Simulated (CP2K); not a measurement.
Crystal: TiClO.

```xyz
6
Lattice="3.3800 0.0000 0.0000 0.0000 3.7900 0.0000 0.0000 0.0000 8.0300" Properties=species:S:1:pos:R:3 pbc="T T T"
Ti    1.6900    0.0000    7.0503
Ti    0.0000    1.8950    0.9797
Cl    0.0000    0.0000    5.4604
Cl    1.6900    1.8950    2.5696
O     0.0000    0.0000    0.5220
O     1.6900    1.8950    7.5080
```

Base run:

```yaml
Program: CP2K 2026.2
Functional: PBE
Potentials_or_basis: POTENTIAL_UZH Ti GTH-PBE-q12, Cl GTH-PBE-q7, O GTH-PBE-q6; DZVP-MOLOPT-PBE-GTH basis
Density_cutoff: 8163 eV
k_mesh: 8 × 7 × 4
Occupations: fermi-dirac, width 0.05 eV
Spin: no spin polarisation
```

Its results: band gap on the k mesh none (metal or under the smearing width); pressure 2.6 GPa; largest force 1.602 eV/Å.

Question: The run is repeated on the same cell with these changes: dispersion from none to D2. What comes out?

Answer: Band gap on the k mesh none (metal or under the smearing width); pressure 0.9 GPa; largest force 1.564 eV/Å.

Dispersion adds attraction, which lowers the pressure at fixed volume and, as a term added to the energy, leaves the levels alone.

Caveats: the cell's inner coordinates are idealised or old, which leaves forces on the atoms; the basis of atomic orbitals isn't converged, which shifts pressures, moduli and gaps; semilocal functionals often make such compounds metallic where correlation or magnetic order opens a gap, which also shifts bond lengths; this functional lacks dispersion, which binds the layers, so the pressure and a relaxed spacing across them are unreliable (some runs).

Wall-clock times with 6 atoms in the input: PBE+D2 single point, 52 s; PBE single point, 53 s. They ran on one thread of Arm Neoverse V2. Launch command: `OMP_NUM_THREADS=1 cp2k.psmp -i ticlo_scf.inp -o ticlo_scf.out`. This isn't a like-for-like benchmark. The hosts were shared with other jobs, which can slow a run.
